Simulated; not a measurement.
# SnS (Cmcm): reference runs

Aim: a first look at SnS with PBE, on the cell as given and on a disturbed one.

All numbers are computed with an electronic-structure code; they aren't measurements. Logs are shortened: lines on timing, memory, paths and dates and some standing lists are left out, and cuts for length are marked.

**1. The crystal as given**

The structure is orthorhombic, space group Cmcm (No. 63). Conventional cell: a = 4.148 Å, b = 11.480 Å, c = 4.177 Å, α = 90.00°, β = 90.00°, γ = 90.00°. Around Sn (site symmetry m2m) lie 5 S at 2.63 to 2.96 Å. S (site symmetry m2m) has 5 Sn at 2.63 to 2.96 Å as nearest neighbours.

Measurements of this composition are mostly on another form, of space group No. 62.

**2. Single point, PBE**

Contents of input.yaml:

```yaml
crystal:
  lattice:
    - [2.074, -5.74, 0.0]
    - [2.074, 5.74, 0.0]
    - [0.0, 0.0, 4.177]
  atoms:
    - { symbol: Sn, position: [0.12, 0.88, 0.75] }
    - { symbol: Sn, position: [0.88, 0.12, 0.25] }
    - { symbol: S, position: [0.349, 0.651, 0.75] }
    - { symbol: S, position: [0.651, 0.349, 0.25] }
kpoints:
  mp_grid: { grid: [7, 7, 7] }
scf:
  occupations: { method: fermi_dirac, width: 0.05 }
hamiltonian:
  xc: pbe
  pseudopotentials: { kind: all_electron, lapw: { basis_error: 0.001 } }
output:
  forces: true
  stress: true
  eigenvalues: true
  populations: true
```

Potentials or basis: all-electron LAPW, scalar-relativistic.

The run is started by

```sh
$ dft run input.yaml --threads 2 --pin off --max-ram 6144MiB --backend cpu --events-out ev --progress --plain --runs-dir out
```

Log:

```text
Warning: RAYON_NUM_THREADS=2 ignored (pool sized by the plan → 2); use --threads N
Sn: projections on atomic orbitals take those of the free atom 1s2 2s2 2p6 3s2 3p6 3d10 4s2 4p6 4d10 5s2 5p2, of charge +0.00 (hamiltonian.pseudopotentials.projection_atoms)
S: projections on atomic orbitals take those of the free atom 1s2 2s2 2p6 3s2 3p4, of charge +0.00 (hamiltonian.pseudopotentials.projection_atoms)
LAPW: plane waves up to 7.663 Å⁻¹, error target 1.0e-3 eV per atom; small_component_spin mean_spin; S in spheres of 1.150 Å, 14 of its electrons in bands, Dirac shells []; Sn in spheres of 1.479 Å, 22 of its electrons in bands, Dirac shells [] (how accurate: hamiltonian.pseudopotentials.lapw.basis_error, Limitations)
Engine: dft, aarch64-unknown-linux-gnu
Pseudopotentials: kind: all_electron
Pseudopotential: Sn, LAPW, valence charge 22, lapw/all_electron/scalar/gaussian/Sn, Koelling and Harmon's equation, gaussian nucleus
Pseudopotential: S, LAPW, valence charge 14, lapw/all_electron/scalar/gaussian/S, Koelling and Harmon's equation, gaussian nucleus
Functional definition: PBE
  parameter kappa = 0.804
  parameter beta = 0.06672455060314922
  exchange = pbe_x(kappa = kappa, mu = beta*pi^2/3)
  correlation = pbe_c(beta = beta)
Crystal: 4 atoms, lattice volume = 99.452 Å³
Basis set: ecut = 223.7201296822896 eV, 745 PW (Γ), FFT grids on a1+a2, a2, a3, exchange–correlation at level 2
Bands: 44, of which v1, the nominal top of the filled ones, is band 36 counted from 1 (35 counted from 0)
Symmetry: 8 space group operations
Space group: Cmcm (ITA 63), of the structure as read, at distance tolerance 4.6e-5 Å
k-points: 64 of 343
Non-local potential: Sn, projectors of the file, none
Non-local potential: S, projectors of the file, none
Initial density: superposition of atomic densities (chi_scale 0.1, normalization cell, long waves kept (reshape's long-wave potential 0.05 eV rms))
Initial wavefunctions: plane waves of lowest kinetic energy (no species holds an atomic orbital)
Functional: x = pbe(κ = 0.804, μ = 0.2195149727645171), c = pbe(β = 0.06672455060314922)
iter 1 solved again at ethr=3.50e-3 eV; its pass at ethr=1.00e-1 eV (dr2=2.52e0 eV) is discarded
SCF iter   1: F=—  HF=-357906.697418 eV  |F-HF|=—  |Δ(HF+E_count)|=         —  Δρ=3.38e-2  dr2=2.52e0  ethr=3.50e-3  ⟨swp⟩=2.0  Hψ=18260  notcnv=0
preconditioner: auto → Resta (q_TF=auto, 2.585 Å⁻¹)  ε∞=2.8  [insulator: Δε(μ)=1.014 eV  Ē_g=17.370 eV  σ=0.050 eV  W_gap=1.00  n_scr=26 (ndim 8)  ℏωp=23.5 eV  f_vac=0.000  D(μ)=0.00/eV (n_scr^D=0)  ε∞_Penn≈2.8]
iter 2 solved again at ethr=2.16e-4 eV; its pass at ethr=3.50e-3 eV (dr2=1.56e-1 eV) is discarded
SCF iter   2: F=—  HF=-357905.933524 eV  |F-HF|=—  |Δ(HF+E_count)|=   7.64e-1  Δρ=1.06e-2  dr2=1.55e-1  ethr=2.16e-4  ⟨swp⟩=2.0  Hψ=14615  notcnv=0
SCF iter   3: F=—  HF=-357905.923410 eV  |F-HF|=—  |Δ(HF+E_count)|=         —  Δρ=6.01e-3  dr2=5.31e-2  ethr=2.16e-4  ⟨swp⟩=2.0  Hψ=8027  notcnv=0
the basis was enlarged: its passes take 419.6 KiB over the memory plan, 2 of 2 planned eigensolver slots
SCF iter   4: F=—  HF=-357905.929261 eV  |F-HF|=—  |Δ(HF+E_count)|=   5.85e-3  Δρ=1.07e-3  dr2=1.83e-3  ethr=7.37e-5  ⟨swp⟩=2.0  Hψ=8518  notcnv=0
SCF iter   5: F=—  HF=-357905.928589 eV  |F-HF|=—  |Δ(HF+E_count)|=   6.72e-4  Δρ=3.37e-4  dr2=1.01e-4  ethr=2.53e-6  ⟨swp⟩=2.1  Hψ=8020  notcnv=0
SCF iter   6: F=—  HF=-357905.928701 eV  |F-HF|=—  |Δ(HF+E_count)|=   1.12e-4  Δρ=1.10e-4  dr2=1.40e-5  ethr=1.40e-7  ⟨swp⟩=3.0  Hψ=8519  notcnv=0
SCF iter   7: F=—  HF=-357905.928722 eV  |F-HF|=—  |Δ(HF+E_count)|=   2.06e-5  Δρ=2.34e-5  dr2=8.19e-7  ethr=1.94e-8  ⟨swp⟩=3.0  Hψ=8645  notcnv=0
SCF iter   8: F=—  HF=-357905.928723 eV  |F-HF|=—  |Δ(HF+E_count)|=   8.69e-7  Δρ=9.54e-6  dr2=1.97e-7  ethr=1.14e-9  ⟨swp⟩=3.0  Hψ=8611  notcnv=0
SCF iter   9: F=-357905.928723 eV  HF=-357905.928723 eV  |F-HF|=1.34e-8  |Δ(HF+E_count)|=   3.59e-8  Δρ=3.08e-6  dr2=1.30e-8  ethr=2.74e-10  ⟨swp⟩=3.0  Hψ=8384  notcnv=0
SCF 1 converged in 9 iterations: F = -357905.928723 eV  dr2 = 1.30e-8
SCF converged after 9 iterations
Free energy (F): -357905.928723 eV
Harris-Foulkes:  -357905.928723 eV  (|F-HF|=1.34e-8)
Internal energy: -357905.928718 eV  (E = F + TS)
E sigma→0 (E₀):  -357905.928720 eV
Entropy (-TS):   -0.000005 eV (-0.001 meV/atom)
Fermi energy:    10.184058 eV
--- Per-component energies (eV) ---
  E_band       = -3982.909752
  E_kinetic    = 375385.765804
  E_xc         = -10389.384787
  E_electrostatic = -722902.309735  (all electrons and nuclei)
  E_smearing   = -0.000005  (= −TS)
  E_closure    = 0.000000  (closes the sum)
  E_atoms      = -357888.385574  (free atoms, spherical and without spin; not in F)
  Σ components = -357905.928723   (vs F -357905.928723, Δ=0.00e0)
  Basis errors (estimates in eV, not in F): energy 4.7e-4 per atom: plane waves 4.4e-4 (2.5e-4 summed), levels above the bands 3.1e-59, relativity 9.9e-8, radial functions 3.3e-5, core shells 8.2e-9; eigenvalues (radial functions only) 5.5e-6; not estimated: angular momenta, meshes, grids; target (lapw.basis_error) 1.0e-3; muffin-tin radii S 1.150 Å, Sn 1.479 Å
--- Forces (eV/Å), atoms counted from 1 ---
  atom   1  Sn     0.00000000    -0.42877608     0.00000000
  atom   2  Sn     0.00000000     0.42877608     0.00000000
  atom   3  S      0.00000000     0.03710494     0.00000000
  atom   4  S      0.00000000    -0.03710494     0.00000000
  max |Σ_I F_I| component: 0.00e0 eV/Å
--- Stress (GPa, compression-positive) ---
       -1.875219       0.000000       0.000000
        0.000000      -0.342990       0.000000
        0.000000       0.000000      -1.871964
  P = ⅓ Tr σ = -1.3634 GPa (-13.634 kbar)
--- Band table (eV; the first three rows and the last of 64) ---
  k-point 0: bands = ["-195.3898", "-195.3898", "-140.1720", "-140.1720", "-140.1668", "-140.1668", "-140.1665", "-140.1665", "-119.4944", "-119.4944", "-75.3026", "-75.3026", "-75.2984", "-75.2981", "-75.2400", "-75.2394", "-11.5409", "-11.5394", "-11.5193", "-11.5171", "-11.5117", "-11.5002", "-11.4782", "-11.4751", "-11.4705", "-11.4335", "-3.6200", "-1.9425", "3.9513", "4.1975", "5.3497", "6.3356", "6.7660", "7.6052", "8.0777", "9.2386", "13.6391", "13.6885", "13.8598", "14.1710", "14.9279", "15.5143", "15.5296", "16.1372"]
  k-point 1: bands = ["-195.3898", "-195.3898", "-140.1720", "-140.1720", "-140.1668", "-140.1668", "-140.1665", "-140.1665", "-119.4944", "-119.4944", "-75.3026", "-75.3026", "-75.2984", "-75.2981", "-75.2400", "-75.2394", "-11.5392", "-11.5359", "-11.5196", "-11.5191", "-11.5144", "-11.4953", "-11.4767", "-11.4758", "-11.4699", "-11.4371", "-3.5116", "-1.9587", "3.5594", "4.1323", "5.2046", "6.6639", "6.9039", "7.7172", "8.3159", "9.1011", "13.0862", "13.1543", "13.8440", "14.1610", "14.4625", "14.6768", "15.6068", "16.8427"]
  k-point 2: bands = ["-195.3898", "-195.3898", "-140.1720", "-140.1720", "-140.1668", "-140.1668", "-140.1665", "-140.1665", "-119.4944", "-119.4944", "-75.3026", "-75.3026", "-75.2984", "-75.2982", "-75.2399", "-75.2395", "-11.5356", "-11.5317", "-11.5233", "-11.5201", "-11.5134", "-11.4843", "-11.4794", "-11.4736", "-11.4691", "-11.4463", "-3.2062", "-2.0601", "2.9784", "3.6811", "5.3409", "6.9968", "7.2865", "7.9765", "8.8357", "8.9102", "12.0618", "12.2061", "12.3621", "13.2698", "14.6729", "15.0665", "16.1204", "17.9181"]
  k-point 63: bands = ["-195.3898", "-195.3898", "-140.1720", "-140.1720", "-140.1668", "-140.1668", "-140.1665", "-140.1665", "-119.4944", "-119.4944", "-75.3026", "-75.3026", "-75.2983", "-75.2983", "-75.2398", "-75.2396", "-11.5342", "-11.5297", "-11.5237", "-11.5205", "-11.5060", "-11.4990", "-11.4767", "-11.4699", "-11.4579", "-11.4521", "-2.6526", "-2.3567", "2.1088", "2.5795", "7.5781", "7.6429", "8.0179", "8.1053", "8.6593", "9.1792", "11.1089", "12.0233", "12.1875", "12.6399", "12.8457", "13.5971", "17.5311", "17.6586"]
--- Löwdin populations: 4 sites ---
  site symbol       q [e]
     0     Sn     49.5512
     1     Sn     49.5512
     2      S     16.3849
     3      S     16.3849
  spilling = 0.000968 (of n_electrons = 132.000000)
```

Run time: 27 s. Hardware: 2 threads of Arm Neoverse V2, shared host; peak memory 0.56 GiB.

What came out:

```yaml
Free_energy: -357905.9287 eV
Pressure: -1.4 GPa
Largest_force: 0.429 eV/Å
Band_gap_on_the_k_mesh: 0.85 eV, indirect (least direct gap 0.98 eV)
Loewdin_charges: Sn +0.45; S -0.38 e
```

Forces in eV/Å, atoms in the order of the input:
```
Sn   0.000 -0.429  0.000
Sn   0.000  0.429  0.000
S    0.000  0.037  0.000
S    0.000 -0.037  0.000
```

Levels at points of the mesh, in eV from the valence-band top:
| k point | band 33 | band 34 | band 35 | band 36 | band 37 | band 38 | band 39 | band 40 |
| --- | --- | --- | --- | --- | --- | --- | --- | --- |
| (0.00, 0.00, 0.00) | -3.01 | -2.17 | -1.70 | -0.54 | 3.86 | 3.91 | 4.08 | 4.39 |

Caveat: spin-orbit coupling is left out, which moves the levels of the heavy elements; an odd mesh through Γ misses points on the zone boundary, where band edges often lie; the cell was measured hot, at 905 K.

**3. Single point, PBE (atoms moved at random, drawn with an rms of 0.05 Å)**

input.yaml, as its differences from that of step 2:

```diff
@@ -6,6 +6,6 @@
   atoms:
-    - { symbol: Sn, position: [0.12, 0.88, 0.75] }
-    - { symbol: Sn, position: [0.88, 0.12, 0.25] }
-    - { symbol: S, position: [0.349, 0.651, 0.75] }
-    - { symbol: S, position: [0.651, 0.349, 0.25] }
+    - { symbol: Sn, position: [0.128281, 0.885254, 0.749437] }
+    - { symbol: Sn, position: [0.874071, 0.110071, 0.255075] }
+    - { symbol: S, position: [0.353871, 0.65966, 0.749282] }
+    - { symbol: S, position: [0.652317, 0.353976, 0.251483] }
 kpoints:
```

Potentials or basis: all-electron LAPW, scalar-relativistic.

The run is started by

```sh
$ dft run input.yaml --threads 2 --pin off --max-ram 6144MiB --backend cpu --events-out ev --progress --plain --runs-dir out
```

Log:

```text
Warning: RAYON_NUM_THREADS=2 ignored (pool sized by the plan → 2); use --threads N
Sn: projections on atomic orbitals take those of the free atom 1s2 2s2 2p6 3s2 3p6 3d10 4s2 4p6 4d10 5s2 5p2, of charge +0.00 (hamiltonian.pseudopotentials.projection_atoms)
S: projections on atomic orbitals take those of the free atom 1s2 2s2 2p6 3s2 3p4, of charge +0.00 (hamiltonian.pseudopotentials.projection_atoms)
LAPW: plane waves up to 7.792 Å⁻¹, error target 1.0e-3 eV per atom; small_component_spin mean_spin; S in spheres of 1.130 Å, 14 of its electrons in bands, Dirac shells []; Sn in spheres of 1.460 Å, 22 of its electrons in bands, Dirac shells [] (how accurate: hamiltonian.pseudopotentials.lapw.basis_error, Limitations)
[... 9 set-up lines as earlier in the session ...]
Crystal: 4 atoms, lattice volume = 99.452 Å³
Basis set: ecut = 231.3331643521621 eV, 797 PW (Γ), FFT grids on a1+a2, a2, a3, exchange–correlation at level 2
Bands: 44, of which v1, the nominal top of the filled ones, is band 36 counted from 1 (35 counted from 0)
Symmetry: 1 space group operations
Space group: P1 (ITA 1), of the structure as read, at distance tolerance 4.6e-5 Å
k-points: 172 of 343 (time reversal used)
[... 5 set-up lines as earlier in the session ...]
[... 18 lines left out ...]
E sigma→0 (E₀):  -357905.921333 eV
Entropy (-TS):   -0.000005 eV (-0.001 meV/atom)
Fermi energy:    10.184583 eV
--- Per-component energies (eV) ---
  E_band       = -3982.979710
  E_kinetic    = 375385.804743
  E_xc         = -10389.390631
  E_electrostatic = -722902.335442  (all electrons and nuclei)
  E_smearing   = -0.000005  (= −TS)
  E_closure    = 0.000000  (closes the sum)
  E_atoms      = -357888.385574  (free atoms, spherical and without spin; not in F)
  Σ components = -357905.921336   (vs F -357905.921336, Δ=0.00e0)
  Basis errors (estimates in eV, not in F): energy 4.8e-4 per atom: plane waves 4.5e-4 (2.5e-4 summed), levels above the bands 2.7e-59, relativity 9.5e-8, radial functions 3.4e-5, core shells 1.2e-8; eigenvalues (radial functions only) 4.2e-6; not estimated: angular momenta, meshes, grids; target (lapw.basis_error) 1.0e-3; muffin-tin radii S 1.130 Å, Sn 1.460 Å
--- Forces (eV/Å), atoms counted from 1 ---
  atom   1  Sn     0.01407870    -0.27629924     0.00844560
  atom   2  Sn    -0.03653422     0.56737688     0.00650050
  atom   3  S      0.01045846    -0.12167748    -0.00135766
  atom   4  S      0.01200081    -0.16940223    -0.01358939
  max |Σ_I F_I| component: 3.75e-6 eV/Å
--- Stress (GPa, compression-positive) ---
       -1.855269      -0.024836      -0.018598
       -0.024836      -0.297324      -0.058551
       -0.018598      -0.058551      -1.873704
  P = ⅓ Tr σ = -1.3421 GPa (-13.421 kbar)
--- Band table (eV; the first three rows and the last of 172) ---
  k-point 0: bands = ["-195.4210", "-195.3586", "-140.2052", "-140.1970", "-140.1955", "-140.1394", "-140.1368", "-140.1367", "-119.5363", "-119.4557", "-75.3427", "-75.3374", "-75.2853", "-75.2654", "-75.2616", "-75.1981", "-11.5748", "-11.5523", "-11.5383", "-11.5356", "-11.5159", "-11.4942", "-11.4792", "-11.4558", "-11.4365", "-11.4200", "-3.6222", "-1.9422", "3.9108", "4.2228", "5.3633", "6.3349", "6.7721", "7.6075", "8.0772", "9.2379", "13.5166", "13.7589", "13.8740", "14.1582", "14.9386", "15.5000", "15.5344", "16.1653"]
  k-point 1: bands = ["-195.4210", "-195.3586", "-140.2052", "-140.1970", "-140.1955", "-140.1394", "-140.1368", "-140.1367", "-119.5363", "-119.4557", "-75.3427", "-75.3374", "-75.2853", "-75.2654", "-75.2616", "-75.1981", "-11.5726", "-11.5540", "-11.5375", "-11.5335", "-11.5167", "-11.4921", "-11.4796", "-11.4548", "-11.4361", "-11.4231", "-3.5140", "-1.9580", "3.5476", "4.1303", "5.2128", "6.6658", "6.9101", "7.7189", "8.3128", "9.1006", "13.0444", "13.1744", "13.8380", "14.1520", "14.4602", "14.7002", "15.6143", "16.8335"]
  k-point 2: bands = ["-195.4210", "-195.3586", "-140.2052", "-140.1970", "-140.1955", "-140.1394", "-140.1368", "-140.1367", "-119.5363", "-119.4557", "-75.3427", "-75.3374", "-75.2853", "-75.2654", "-75.2616", "-75.1981", "-11.5684", "-11.5579", "-11.5351", "-11.5282", "-11.5186", "-11.4875", "-11.4804", "-11.4521", "-11.4352", "-11.4304", "-3.2094", "-2.0580", "2.9750", "3.6780", "5.3382", "6.9983", "7.2902", "7.9761", "8.8098", "8.9299", "12.0572", "12.2081", "12.3722", "13.2784", "14.6617", "15.0761", "16.1197", "17.9024"]
  k-point 171: bands = ["-195.4210", "-195.3586", "-140.2052", "-140.1970", "-140.1955", "-140.1394", "-140.1368", "-140.1367", "-119.5363", "-119.4557", "-75.3428", "-75.3374", "-75.2853", "-75.2655", "-75.2616", "-75.1981", "-11.5646", "-11.5601", "-11.5326", "-11.5297", "-11.5196", "-11.4867", "-11.4830", "-11.4500", "-11.4383", "-11.4263", "-2.9999", "-2.1289", "2.2333", "3.8785", "6.0679", "6.7434", "7.2395", "8.1029", "8.7405", "9.1650", "11.4824", "12.1361", "12.3548", "13.3033", "14.2182", "15.2132", "16.5119", "17.5051"]
--- Löwdin populations: 4 sites ---
  site symbol       q [e]
     0     Sn     49.5559
     1     Sn     49.5465
     2      S     16.3767
     3      S     16.3929
  spilling = 0.000969 (of n_electrons = 132.000000)
```

populations.tsv:

```text
# site	symbol	l	j	q
# orbitals = lowdin
# n_electrons = 132.000000
# spilling = 0.000969
# projection_atom_Sn: 1s2 2s2 2p6 3s2 3p6 3d10 4s2 4p6 4d10 5s2 5p2
# projection_atom_S: 1s2 2s2 2p6 3s2 3p4
0	Sn	0_1S	-	2.000000
0	Sn	0_2S	-	1.999986
0	Sn	0_3S	-	1.999793
0	Sn	0_4S	-	1.997071
0	Sn	0_5S	-	1.797604
0	Sn	1_2P	-	6.000000
0	Sn	1_3P	-	5.999985
0	Sn	1_4P	-	5.998171
0	Sn	1_5P	-	1.765751
0	Sn	2_3D	-	10.000000
0	Sn	2_4D	-	9.997560
1	Sn	0_1S	-	2.000000
1	Sn	0_2S	-	1.999988
1	Sn	0_3S	-	1.999811
1	Sn	0_4S	-	1.997337
1	Sn	0_5S	-	1.823481
1	Sn	1_2P	-	6.000000
1	Sn	1_3P	-	5.999986
1	Sn	1_4P	-	5.998312
1	Sn	1_5P	-	1.729646
1	Sn	2_3D	-	10.000000
1	Sn	2_4D	-	9.997912
2	S	0_1S	-	1.999946
2	S	0_2S	-	1.996123
2	S	0_3S	-	1.793990
2	S	1_2P	-	5.999513
2	S	1_3P	-	4.587175
3	S	0_1S	-	1.999950
3	S	0_2S	-	1.996400
3	S	0_3S	-	1.802970
3	S	1_2P	-	5.999546
3	S	1_3P	-	4.594065
```

Wall time 2.2 min (2 threads of Arm Neoverse V2, shared host); peak memory 0.96 GiB.

What came out:

- Free energy: -357905.9213 eV
- Pressure: -1.3 GPa
- Largest force: 0.569 eV/Å
- Band gap on the k mesh: 0.85 eV, indirect (least direct gap 0.97 eV)
- Loewdin charges: Sn +0.44, +0.45; S -0.38, -0.39 e

Forces on the atoms (eV/Å):
```
Sn   0.014 -0.276  0.008
Sn  -0.037  0.567  0.007
S    0.010 -0.122 -0.001
S    0.012 -0.169 -0.014
```

Levels at points of the mesh, in eV from the valence-band top:
| k point | band 34 | band 35 | band 36 | band 37 | band 38 | band 39 |
| --- | --- | --- | --- | --- | --- | --- |
| (0.00, 0.00, 0.00) | -2.17 | -1.70 | -0.54 | 3.73 | 3.98 | 4.09 |

Caveat: spin-orbit coupling is left out, which moves the levels of the heavy elements; an odd mesh through Γ misses points on the zone boundary, where band edges often lie; the cell was measured hot, at 905 K.
